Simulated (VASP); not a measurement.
A run of VASP 6.6.1:

INCAR

```
SYSTEM = GaP
ALGO = Normal
EDIFF = 1E-7
EDIFFG = -0.02
ENCUT = 600
GGA = RP
IBRION = 2
ISIF = 3
ISMEAR = -1
IVDW = 13
LASPH = .TRUE.
LCHARG = .FALSE.
LREAL = .FALSE.
LWAVE = .FALSE.
NELM = 100
NSW = 40
PREC = Accurate
SIGMA = 0.05
```

KPOINTS

```
k-points
0
G
  8 8 4
  0 0 0
```

POSCAR

```
GaP
1.0
    3.8417188846      0.0000000000      0.0000000000
   -1.9208594423      3.3270261483      0.0000000000
    0.0000000000      0.0000000000      6.3329327300
Ga P
2 2
Direct
    0.3333333333      0.6666666667      0.0000544900
    0.6666666667      0.3333333333      0.5000544900
    0.3333333333      0.6666666667      0.3739455100
    0.6666666667      0.3333333333      0.8739455100
```

Potentials or basis: VASP PAW PBE potentials, release 64 (Ga_d, P).

Run with:

```sh
$ cat potpaw_PBE.64/Ga_d/POTCAR potpaw_PBE.64/P/POTCAR > POTCAR
$ mpirun -np 1 vasp_std > vasp.out
```

Hardware: 1 thread of Intel(R) Xeon(R) 6975P-C (Granite Rapids), on a shared host.

Problem. How long does it take, and how much memory?

Solution. Run time: 89 s on 1 thread of Intel(R) Xeon(R) 6975P-C (Granite Rapids), on a shared host, peak memory 0.26 GiB. Counts: scf iterations 36, k points 30, ion steps 3.
